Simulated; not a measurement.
CaMn2P2: single point with PBE

**The experiment to reproduce.**

From “First-order transitions at the Neel temperatures of trigonal SrMn2P2 and CaMn2P2 single crystals containing corrugated-honeycomb Mn sublattices”, 2021, arxiv:2105.02394, for a bulk crystal of CaMn2P2: band gap 0.088 ± 0.001 eV (from transport).

The system is CaMn2P2.

```
CELL_PARAMETERS angstrom
3.79455 0.00000 0.00000
-1.89728 3.28618 0.00000
0.00000 0.00000 6.78174
ATOMIC_POSITIONS crystal
Mn 0.66667 0.33333 0.38335
Mn 0.33333 0.66667 0.61665
Ca 0.00000 0.00000 0.00000
P 0.33333 0.66667 0.28199
P 0.66667 0.33333 0.71801
```

The cell is a database's computed one.

```yaml
Program: an electronic-structure code
Task: single point
Functional: PBE
Potentials_or_basis: built-in PAW
Cutoff: "420 eV (not typed: the program's choice for these potentials)"
k_mesh: 8 × 8 × 4
Occupations: gaussian, width 0.011 eV
Spin: collinear spin, ferromagnetic start
Starting_moments: "[4.0, 4.0, 0.0, 0.0, 0.0] μB"
```

| Item | Value |
| --- | --- |
| Pressure | -0.5 GPa |
| Largest force | 0.052 eV/Å |
| Band gap on the k mesh | none (metal or under the smearing width) |
| Net moment | 3.89 μB per cell |
| Absolute moment | 4.41 μB per cell |
| Site moments | Mn +1.87; Ca -0.00; P -0.08 μB |

Forces in eV/Å, atoms in the order of the input:
```
Mn   0.000  0.000  0.052
Mn   0.000  0.000 -0.052
Ca   0.000  0.000  0.000
P    0.000  0.000  0.019
P    0.000  0.000 -0.019
```

Stress tensor (GPa, compression positive):
```
-0.46  0.00  0.00
 0.00 -0.46  0.00
 0.00  0.00 -0.63
```

Levels at points of the mesh, in eV from the Fermi level:
Spin up:
```csv
k point,band 23,band 24,band 25,band 26,band 27,band 28,band 29,band 30,band 31,band 32
"(0.00, 0.00, 0.00)",-1.25,-0.75,-0.75,1.41,1.41,2.03,2.41,2.76,2.76,3.65
"(0.00, 0.00, -0.50)",-1.25,-0.84,-0.84,0.51,1.53,1.53,2.15,2.15,3.70,3.82
"(0.00, -0.50, 0.00)",-1.89,-1.46,-0.92,-0.86,-0.77,-0.62,0.16,1.52,3.19,4.83
"(0.00, -0.50, -0.50)",-1.87,-1.56,-0.93,-0.91,-0.86,-0.42,0.99,1.92,2.34,4.24
```
Spin down:
```
             k point  band 20  band 21  band 22  band 23  band 24  band 25  band 26  band 27
  (0.00, 0.00, 0.00)    -2.94    -0.72    -0.72     0.62     0.83     0.83     2.21     2.46
 (0.00, 0.00, -0.50)    -2.81    -0.54    -0.54     0.64     0.64     0.74     1.28     2.10
 (0.00, -0.50, 0.00)    -2.42    -1.14    -0.94    -0.33     0.28     0.37     0.72     0.93
(0.00, -0.50, -0.50)    -2.58    -1.00    -0.91    -0.36    -0.14     0.62     0.73     1.06
```

Wall time 34 s on 2 threads of Intel(R) Xeon(R) Processor @ 2.50GHz (Skylake/Cascade Lake), on a shared host, peak memory 0.51 GiB.

Against the measured gap of CaMn2P2, 0.088 eV (from transport; “First-order transitions at the Neel temperatures of trigonal SrMn2P2 and CaMn2P2 single crystals containing corrugated-honeycomb Mn sublattices”, 2021, arxiv:2105.02394), the calculated 0.00 eV is off by -0.09 eV. The value is that of PBE on a finite k mesh, which can miss the band edges, without temperature or zero-point motion. Semilocal functionals fall short of measured gaps as a rule. The run's magnetic order (collinear spin, ferromagnetic start) needn't be the measured crystal's. The cell is a database's relaxed one, not the measured one, which moves gaps too.

Caveat: only a ferromagnetic start was run, and an antiferromagnetic order may lie lower in energy.
